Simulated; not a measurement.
Starting structure of a cell relaxation (symmetry kept):

```
Ta Te
1.0
     6.64218    0.00000    0.00000
     0.00000    6.64218    0.00000
     0.00000    0.00000    6.92312
Ta Te
2 8
Direct
  0.00000 0.00000 0.24490
  0.00000 0.00000 0.74490
  0.13981 0.32106 0.99490
  0.67894 0.13981 0.99490
  0.86019 0.67894 0.99490
  0.32106 0.86019 0.99490
  0.86019 0.32106 0.49490
  0.32106 0.13981 0.49490
  0.13981 0.67894 0.49490
  0.67894 0.86019 0.49490
```

The calculation used an electronic-structure code, DFT PBE+D3(BJ), scalar-relativistic, plane waves, PAW.

Settings: cutoff 420 eV, Γ-centred mesh 6×6×6 on the computed 10-atom cell, Gaussian smearing of 0.10 eV; no spin polarisation.

What does it relax to?

The volume decreases by 2.10 Å³/atom to 28.44 Å³/atom, and the energy falls by 17.5 meV/atom. Final structure:
```yaml
crystal:
  lattice:
    - [6.48906, 0.00000, 0.00000]
    - [0.00000, 6.48906, 0.00000]
    - [0.00000, 0.00000, 6.75465]
  atoms:
    - { symbol: Ta, position: [0.00000, 0.00000, 0.24490] }
    - { symbol: Ta, position: [0.00000, 0.00000, 0.74490] }
    - { symbol: Te, position: [0.14769, 0.32733, 0.99490] }
    - { symbol: Te, position: [0.67267, 0.14769, 0.99490] }
    - { symbol: Te, position: [0.85231, 0.67267, 0.99490] }
    - { symbol: Te, position: [0.32733, 0.85231, 0.99490] }
    - { symbol: Te, position: [0.85231, 0.32733, 0.49490] }
    - { symbol: Te, position: [0.32733, 0.14769, 0.49490] }
    - { symbol: Te, position: [0.14769, 0.67267, 0.49490] }
    - { symbol: Te, position: [0.67267, 0.85231, 0.49490] }
```

Spin–orbit coupling is left out, which can shift energies with elements as heavy as these.

Cost: 1 run of about 7.1 core-minutes, on Arm Neoverse V2 (shared hosts).